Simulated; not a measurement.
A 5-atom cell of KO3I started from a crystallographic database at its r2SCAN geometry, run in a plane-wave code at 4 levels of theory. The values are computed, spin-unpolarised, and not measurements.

The LDA input:
```yaml
crystal:
  lattice:
    - [3.1196559604, 1.8011342085, 2.6500699174]
    - [-3.1196559604, 1.8011342085, 2.6500699174]
    - [0.0, -3.6022684171, 2.6500699174]
  atoms:
    - { symbol: K, position: [0.0023598138, 0.0023598138, 0.0023598138] }
    - { symbol: I, position: [0.5066299844, 0.5066299844, 0.5066299844] }
    - { symbol: O, position: [0.5470288037, 0.1018525946, 0.5470288037] }
    - { symbol: O, position: [0.5470288037, 0.5470288037, 0.1018525946] }
    - { symbol: O, position: [0.1018525946, 0.5470288037, 0.5470288037] }
kpoints:
  mp_grid: { grid: [6, 6, 6] }
  band_path:
    path:
      - [0.0, 0.0, 0.0]
      - [0.5, 0.5, 0.5]
      - [0.5253790663, 0.4746209337, 0.5]
      - [0.5, -0.4746209337, 0.4746209337]
      - [0.5, 0.0, 0.0]
      - [0.4873104669, -0.4873104669, 0.0]
      - [0.5126895331, 0.0, 0.4873104669]
      - [0.5, 0.0, 0.5]
    npoints: 1
hamiltonian:
  xc: lda
scf:
  occupations: { method: fixed }
  n_extra_bands: 5
output:
  forces: true
  stress: true
  eigenvalues: true
  write_density: true
  write_potential: true
  elf: true
  volumetric_format: npy
```

Main results, then, where recorded, the levels near the gap in eV from the Fermi energy (columns number the bands from 0), one row a point of the path (Γ, T, H₂, H₀, L, S₀, S₂, F):
```
Crystal: 5 atoms, lattice volume = 89.343 Å³
Symmetry: 6 space group operations
Space group: R3m (ITA 160)
```
```
Basis set: ecut = 420 eV, 1767 PW (Γ)
k-points: 32 of 216 (time reversal used)
SCF converged after 7 iterations
Free energy (F): -10515.046323 eV
Fermi energy:    4.929929 eV
--- Forces (eV/Å), atoms counted from 1 ---
  atom   1  K       0.00000      0.00000    -0.08729
  atom   2  I       0.00000      0.00000      0.42121
  atom   3  O       0.22076    -0.12746    -0.11127
  atom   4  O       0.00000      0.25491    -0.11127
  atom   5  O     -0.22076    -0.12746    -0.11127
--- Stress (GPa, compression-positive) ---
       -2.339092       0.000000       0.000000
        0.000000      -2.339092       0.000000
        0.000000       0.000000      -2.618062
  P = ⅓ Tr σ = -2.4321 GPa (-24.321 kbar)
```
```tsv
band_19	band_20	band_21	band_22	band_23	band_24
-1.508	-1.508	-1.263	4.734	6.745	6.745
-1.110	-0.749	0.000	2.529	2.529	3.865
-1.114	-0.752	-0.011	2.544	2.557	3.886
-1.114	-0.752	-0.011	2.544	2.557	3.886
-1.561	-1.356	-1.239	4.113	6.283	6.313
-1.581	-0.877	-0.569	3.236	3.871	6.002
-1.581	-0.877	-0.569	3.236	3.871	6.002
-1.579	-0.873	-0.569	3.229	3.864	6.000
```

The LDA gap is direct at T: 2.53 eV.

r2SCAN. Against the first input these blocks differ (the band path and keys that only write files left aside):
```yaml
hamiltonian:
  xc: r2scan
```

```
Basis set: ecut = 500 eV, 2229 PW (Γ)
k-points: 32 of 216 (time reversal used)
SCF converged after 7 iterations
Free energy (F): -10773.382705 eV
Fermi energy:    5.027868 eV
--- Forces (eV/Å), atoms counted from 1 ---
  atom   1  K       0.00000      0.00000      0.00003
  atom   2  I       0.00000      0.00000      0.00119
  atom   3  O       0.00253    -0.00146    -0.00038
  atom   4  O       0.00000      0.00292    -0.00038
  atom   5  O     -0.00253    -0.00146    -0.00038
--- Stress (GPa, compression-positive) ---
        0.018268       0.000000       0.000000
        0.000000       0.018268       0.000000
        0.000000       0.000000       0.006128
  P = ⅓ Tr σ = 0.0142 GPa (0.142 kbar)
```
```tsv
band_19	band_20	band_21	band_22	band_23	band_24
-1.668	-1.660	-1.444	5.522	7.332	7.332
-1.268	-0.932	0.000	2.930	2.930	4.559
-1.271	-0.936	-0.012	2.946	2.959	4.580
-1.271	-0.936	-0.012	2.946	2.959	4.580
-1.714	-1.520	-1.295	4.557	6.855	6.997
-1.734	-1.058	-0.579	3.628	4.407	6.660
-1.734	-1.058	-0.579	3.628	4.407	6.660
-1.732	-1.054	-0.577	3.621	4.401	6.659
```

r2SCAN gives a direct gap of 2.93 eV at T. The mean stress is close to zero (0.01 GPa).

**Question.** Another run on the same cell gave
```
Basis set: ecut = 500 eV, 2229 PW (Γ)
k-points: 13 of 64 (time reversal used)
hybrid outer 1: dexx = +1.106e-3 eV, tail = 3.28e-6 eV
hybrid outer 2: dexx = +1.927e-8 eV, tail = 2.04e-9 eV, Δε = 3.64e-4 eV, ΔF = 2.85e-3 eV/Å
hybrid SCF converged: 2 outer / 9 inner (+4 warm-up)
Free energy (F): -10772.663472 eV
Fermi energy:    4.618401 eV
--- Forces (eV/Å), atoms counted from 1 ---
  atom   1  K       0.00000      0.00000    -0.00999
  atom   2  I       0.00000      0.00000    -0.45797
  atom   3  O     -0.27837      0.16072      0.15600
  atom   4  O       0.00000    -0.32143      0.15600
  atom   5  O       0.27837      0.16072      0.15600
--- Stress (GPa, compression-positive) ---
       -1.353303       0.000000       0.000000
        0.000000      -1.353303       0.000000
        0.000000       0.000000      -0.875122
  P = ⅓ Tr σ = -1.1939 GPa (-11.939 kbar)
```
```tsv
band_19	band_20	band_21	band_22	band_23	band_24
-1.861	-1.832	-1.651	6.189	8.184	8.184
-1.450	-1.117	0.000	3.581	3.581	5.316
-1.453	-1.121	-0.013	3.597	3.611	5.337
-1.453	-1.121	-0.013	3.597	3.611	5.337
-1.910	-1.725	-1.391	5.268	7.686	7.804
-1.938	-1.247	-0.614	4.301	5.129	7.497
-1.938	-1.247	-0.614	4.301	5.129	7.497
-1.937	-1.244	-0.612	4.294	5.123	7.496
```
Which level of theory and mesh gave it?

**Answer.** It is r2SCANh, judged by the exchange loop and the size of the gap (a near hybrid could fit too), on 4×4×4; the blocks that differ from the first input, but for the band path:
```yaml
kpoints:
  mp_grid: { grid: [4, 4, 4] }
hamiltonian:
  xc: r2scanh
```
r2SCANh gives a direct gap of 3.58 eV at T. With the atoms held, the mean pressure is -1.2 GPa (compression positive). (The program warns that its thresholds are loose for a hybrid's stress.)

HSE06. Against the first input these blocks differ (the band path and keys that only write files left aside):
```yaml
kpoints:
  mp_grid: { grid: [4, 4, 4] }
hamiltonian:
  xc: hse06
```

```
Basis set: ecut = 420 eV, 1767 PW (Γ)
k-points: 13 of 64 (time reversal used)
Exchange kernel: α = 0.2500, screened, ω = 0.2079 Å⁻¹, Wigner–Seitz truncation, v(0) = 1042.0990 eV·Å³, q-mesh 4×4×4
hybrid outer 1: dexx = +2.059e-2 eV, tail = 1.87e-4 eV
hybrid outer 2: dexx = +1.919e-6 eV, tail = 4.93e-8 eV, Δε = 1.50e-3 eV, ΔF = 2.08e-2 eV/Å
hybrid outer 3: dexx = +1.215e-9 eV, tail = 4.97e-10 eV, Δε = 5.23e-5 eV, ΔF = 3.18e-5 eV/Å
hybrid SCF converged: 3 outer / 14 inner (+3 warm-up)
Free energy (F): -10754.424911 eV
Fermi energy:    4.559653 eV
--- Forces (eV/Å), atoms counted from 1 ---
  atom   1  K       0.00000      0.00000    -0.01942
  atom   2  I       0.00000      0.00000    -0.62502
  atom   3  O     -0.35316      0.20390      0.21479
  atom   4  O       0.00000    -0.40779      0.21479
  atom   5  O       0.35316      0.20390      0.21479
--- Stress (GPa, compression-positive) ---
       -1.045986       0.000000       0.000000
        0.000000      -1.045986       0.000000
        0.000000       0.000000      -0.506853
  P = ⅓ Tr σ = -0.8663 GPa (-8.663 kbar)
```
```tsv
band_19	band_20	band_21	band_22	band_23	band_24
-1.996	-1.957	-1.799	6.203	8.368	8.368
-1.584	-1.250	0.000	3.641	3.641	5.403
-1.587	-1.254	-0.014	3.657	3.671	5.424
-1.587	-1.254	-0.014	3.657	3.671	5.424
-2.048	-1.867	-1.456	5.350	7.860	7.931
-2.085	-1.383	-0.636	4.370	5.210	7.658
-2.085	-1.383	-0.636	4.370	5.210	7.658
-2.084	-1.380	-0.633	4.363	5.203	7.657
```

The HSE06 gap is direct at T: 3.64 eV. The mean pressure at these positions is -0.9 GPa, compression counted positive. The stress of a hybrid is loosely converged here.

The hybrids run on coarser meshes, which limits their stresses and small splittings of levels.

Totals of different functionals can't be compared.

Spin-orbit coupling is left out, which matters wherever the heavy atoms make up the band edges.

The meshes of the hybrids are coarse, so their gaps aren't converged to the digits shown.

Cost: 7 timed runs behind this (inputs of 5 atoms) took 3.5 to 47 s of wall time each (median 23 s), on 2 threads of AMD EPYC 7R13 (Zen 3), plus one NVIDIA H100 GPU for 2 of the runs. For example: LDA single point, 3.5 s on 2 threads; r2SCAN single point, 8.6 s on 2 threads; r2SCANh single point, 23 s on one NVIDIA H100 GPU, with 2 threads; r2SCAN relaxation, 37 s on 2 threads; HSE06 single point, 47 s on one NVIDIA H100 GPU, with 2 threads. The times give a sense of scale, and aren't a controlled comparison. The hosts were shared with other jobs. The program was a development build.
